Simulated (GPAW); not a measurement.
CdSe (Cadmoselite):

```xyz
4
Lattice="4.3000 0.0000 0.0000 -2.1500 3.7239 0.0000 0.0000 0.0000 7.0200" Properties=species:S:1:pos:R:3 pbc="T T T"
Cd    2.1500    1.2413    3.5100
Cd    0.0000    2.4826    0.0000
Se    2.1500    1.2413    6.2127
Se    0.0000    2.4826    2.7027
```

- Program: GPAW 26.7.0
- Task: relaxation of cell and atoms
- Functional: PBE
- Dispersion: D3(BJ)
- Potentials or basis: GPAW PAW data sets (gpaw-data 1.2.1)
- Cutoff: 600 eV
- Basis: pw
- k mesh: 5 × 5 × 3
- Occupations: fermi-dirac, width 0.05 eV
- Spin: no spin polarisation

At the start: pressure 0.8 GPa; volume 28.10 Å³/atom.

Q: Where does the relaxation end?

A: Over 12 steps the energy falls by 5.8 meV/atom and the volume is 28.47 Å³/atom (+1.3 %); space group P6_3mc (No. 186, to 0.05 Å).

Step by step:
| step | energy change (eV) | largest force (eV/Å) | pressure (GPa) | volume (Å³) |
| --- | --- | --- | --- | --- |
| 1 | 0.0000 | 0.2867 | 0.75 | 112.41 |
| 2 | -0.0062 | 0.2471 | 0.65 | 112.57 |
| 3 | -0.0223 | 0.0135 | 0.14 | 113.51 |
| 4 | -0.0224 | 0.0047 | 0.15 | 113.50 |
| 5 | -0.0225 | 0.0117 | 0.13 | 113.54 |
| 6 | -0.0228 | 0.0228 | 0.02 | 113.77 |
| 7 | -0.0229 | 0.0202 | -0.06 | 113.95 |
| 8 | -0.0230 | 0.0124 | -0.10 | 114.04 |
| 9 | -0.0230 | 0.0055 | -0.11 | 114.06 |
| 10 | -0.0231 | 0.0036 | -0.10 | 114.05 |
| 11 | -0.0232 | 0.0104 | -0.07 | 113.97 |
| 12 | -0.0232 | 0.0087 | -0.03 | 113.87 |

Final structure:
```
Cd Se
1.0
     4.31854    0.00000    0.00000
    -2.15927    3.73997    0.00000
     0.00000    0.00000    7.05027
Cd Se
2 2
Direct
  0.66667 0.33333 0.50493
  0.33333 0.66667 0.00493
  0.66667 0.33333 0.88006
  0.33333 0.66667 0.38006
```

Caveat: the real-space grid changes only in steps as the cell moves.

The PBE+D3(BJ) cell relaxation behind this (4 atoms in its input) took 4 min of wall time on one thread of Arm Neoverse V1. The host was shared with other jobs, which can slow a run.
